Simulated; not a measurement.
# InBi: what symmetry allows forces and stress to be

```yaml
crystal:
  lattice:
    - [0.00778, 3.64999, 3.44698]
    - [3.45476, 0.00000, 3.45476]
    - [3.44698, 3.64999, 0.00778]
  atoms:
    - { symbol: In, position: [0.01478, 0.98522, 0.01478] }
    - { symbol: Bi, position: [0.23522, 0.26478, 0.23522] }
```

The calculation used DFT PBE, scalar-relativistic, plane waves, PAW.

Settings: cutoff 420 eV, Γ-centred mesh 10×10×10 on the computed 2-atom cell, Gaussian smearing of 0.10 eV; no spin polarisation.

This distorted cell has space group Imm2, with 4 operations.

**Question.** Without a calculation: in which directions can each atom feel a force?

**Answer.** A force must be left unchanged by every operation that keeps its atom in place, so it lies in the space that those operations leave fixed. Atoms that the group maps onto each other feel forces of one size.
```json
{"atom": "In1", "site symmetry": "mm2", "operations at the site": "4", "equivalent to atom": "1", "allowed force (Cartesian)": "along (0.00, 1.00, 0.00)"}
{"atom": "Bi2", "site symmetry": "mm2", "operations at the site": "4", "equivalent to atom": "2", "allowed force (Cartesian)": "along (0.00, 1.00, 0.00)"}
```

That leaves 2 independent force components of 6, tied by 1 condition that the forces sum to zero, so 1 remains. A relaxation in this cell that keeps the symmetry moves the atoms in these directions alone.

**Question.** And the stress tensor?

**Answer.** It must be invariant under the point group, which leaves 3 independent components: yz, xy vanish; xx = zz.

**Question.** Do the computed values obey this?

**Answer.** Yes. Forces (eV/Å):
```
In1  0.000 -0.803  0.000
Bi2  0.000  0.803  0.000
```

Stress (GPa, compression positive, xx yy zz yz xz xy): -1.06 -2.39 -1.06 0.00 1.44 0.00. The program imposes the same operations on density, forces and stress, so this confirms the analysis and is no independent test of the calculation.

Spin–orbit coupling is left out, which can shift energies with elements as heavy as these.

The PBE single point behind this (2 atoms in its input) needed 42 s of wall time on one thread (processor not recorded). Command: `dft run input.yaml --threads 1 --pin off --max-ram 1331MiB --backend cpu --events-out ev --progress --plain --runs-dir out`. The program was a development build.
